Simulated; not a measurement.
The system is LaAg.

```xyz
2
Lattice="3.7600 0.0000 0.0000 0.0000 3.7600 0.0000 0.0000 0.0000 3.7600" Properties=species:S:1:pos:R:3 pbc="T T T"
La    1.8800    1.8800    1.8800
Ag    0.0000    0.0000    0.0000
```

```yaml
Program: an electronic-structure code
Task: relaxation of cell and atoms
Functional: PBEsol
Dispersion: D3(BJ)
Potentials_or_basis: built-in PAW
Cutoff: "420 eV (not typed: the program's choice for these potentials)"
k_mesh: 7 × 7 × 7
Occupations: fermi-dirac, width 0.05 eV
Spin: no spin polarisation
```

At the start: volume 26.58 Å³/atom.

Problem. Where does the relaxation end?

Solution. It ends after 5 steps and the volume is 24.94 Å³/atom (-6.1 %); space group Pm-3m (No. 221, to 0.05 Å).

Step by step:
| step | energy change (eV) | largest force (eV/Å) | volume (Å³) |
| --- | --- | --- | --- |
| 1 | 0.0000 | 0.0000 | 53.16 |
| 2 | -0.0344 | 0.0000 | 48.75 |
| 3 | -0.0398 | 0.0000 | 50.01 |
| 4 | -0.0398 | 0.0000 | 49.89 |
| 5 | -0.0395 | 0.0000 | 49.89 |

Final structure:
```
CELL_PARAMETERS angstrom
3.68129 0.00000 0.00000
0.00000 3.68129 0.00000
0.00000 0.00000 3.68129
ATOMIC_POSITIONS crystal
La 0.50000 0.50000 0.50000
Ag 0.00000 0.00000 0.00000
```

Caveat: the plane-wave basis is chosen anew once the cell has moved, so the energies of steps on either side of that aren't comparable; pairwise dispersion overbinds metals, which lowers pressure and volume; the PAW data sets come from PBE, with cores solved anew for the run's functional, which leaves a small shift of forces and pressure.

Time and hardware: the PBEsol+D3(BJ) cell relaxation behind this (2 atoms in its input) took 2.4 s of wall time on 2 threads of Intel Xeon 6975P-C (Granite Rapids), with a peak memory of 0.39 GiB. Command: `dft run input.yaml --threads 2 --pin off --max-ram 5632MiB --backend cpu --events-out ev --progress --plain --runs-dir out`. The host was shared with other jobs. The program was a development build.
